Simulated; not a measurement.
**PtSb (SbPt-type): zero-pressure volume and bulk modulus with rPW86-PBE + rVV10**

An exercise on one series of results from a longer session: the logs are not shown, and one member is left open.

Method: DFT rPW86-PBE + rVV10, scalar-relativistic, plane waves, PAW.

1 further run of the same task is left out (set aside as unsound or not needed). Runs told in other sessions of the task aren't counted.

### Starting point

Symmetry: P6_3/mmc, No. 194, hexagonal system. The conventional cell has a = 4.108 Å, b = 4.108 Å, c = 5.531 Å, α = 90.00°, β = 90.00°, γ = 120.00°. Around Sb (site symmetry -6m2) lie 6 Pt at 2.75 Å. Pt (site symmetry -3m) has 6 Sb at 2.75 Å and 2 Pt at 2.77 Å in its first shell of neighbours.

As a file:

```
Sb Pt
1.0
     4.10788    0.00000    0.00000
    -2.05394    3.55753    0.00000
     0.00000    0.00000    5.53108
Sb Pt
2 2
Cartesian
  0.0000 2.3717 1.3828
  2.0539 1.1858 4.1483
  0.0000 0.0000 0.0000
  0.0000 0.0000 2.7655
```

An earlier run on this cell at PBE gave 8.48 GPa at 20.208 Å³/atom (6×6×4 mesh), no gap. The cell is compressed at this level.

The first run:

Contents of input.yaml:

```yaml
crystal:
  lattice:
    - [4.107882388, 0.0, 0.0]
    - [-2.053941194, 3.5575305037, 0.0]
    - [0.0, 0.0, 5.5310770239]
  atoms:
    - { symbol: Sb, position: [0.3333333333, 0.6666666667, 0.25] }
    - { symbol: Sb, position: [0.6666666667, 0.3333333333, 0.75] }
    - { symbol: Pt, position: [0.0, 0.0, 0.0] }
    - { symbol: Pt, position: [0.0, 0.0, 0.5] }
basis:
  ecutwfc: 420
  ecutrho_ratio: 4
kpoints:
  mp_grid: { grid: [6, 6, 4] }
hamiltonian:
  xc: { exchange: rpw86, correlation: pbe }
  dispersion: rvv10
scf:
  occupations: { method: gaussian, width: 0.05 }
output:
  forces: true
  stress: true
  eigenvalues: true
relax:
  f_tol: 0.02
  max_steps: 40
  cell: { stress_tol: 0.2, fix: [volume] }
```

On the command line:

```sh
> dft run input.yaml --threads 4 --pin off --max-ram 8192MiB --backend cpu --events-out ev --progress --plain --runs-dir out
```

Among the steps run: At the given cell; Stepping to 22.003 Å³/atom; Stepping to 22.128 Å³/atom; Volume × 0.98 of the new zero; Volume × 1.02 of the new zero; Volume × 0.96 of the new zero; Volume × 1.04 of the new zero.

One table of the session follows, with a row left open; its other results are not shown here.

It belongs to the step «Energy and pressure against volume». 

| volume (Å³/atom) | energy (meV/atom) | pressure (GPa) |
| --- | --- | --- |
| 21.242 | 13.92 | 5.29 |
| 21.685 | 3.27 | 2.46 |
| 22.128 | 0.00 | -0.02 |
| 22.570 | ? | ? |
| 23.013 | 12.21 | -3.98 |

**Question.** Estimate the row for volume (Å³/atom) = 22.570.

Worked estimate for «energy (meV/atom)». A straight line through the neighbours (22.128, 0.00) and (23.013, 12.21) gives 0.00 + (12.21 − 0.00) × (22.570 − 22.128) / (23.013 − 22.128) = 6.10; a parabola fitted to 3 rows on both sides gives 2.98.

**Answer.** energy (meV/atom): 3.29; pressure (GPa): -2.17. In «energy (meV/atom)» the line misses by +2.81 and the parabola by -0.31.

Time and hardware: 8 of the runs behind this (inputs of 4 atoms) needed 4.2 to 8.1 s of wall time each (median 6 s), on 4 threads of Arm Neoverse V1. Among them: PBE fixed-volume relaxation, 5.9 s. The hosts were shared with other jobs. The program was a development build.
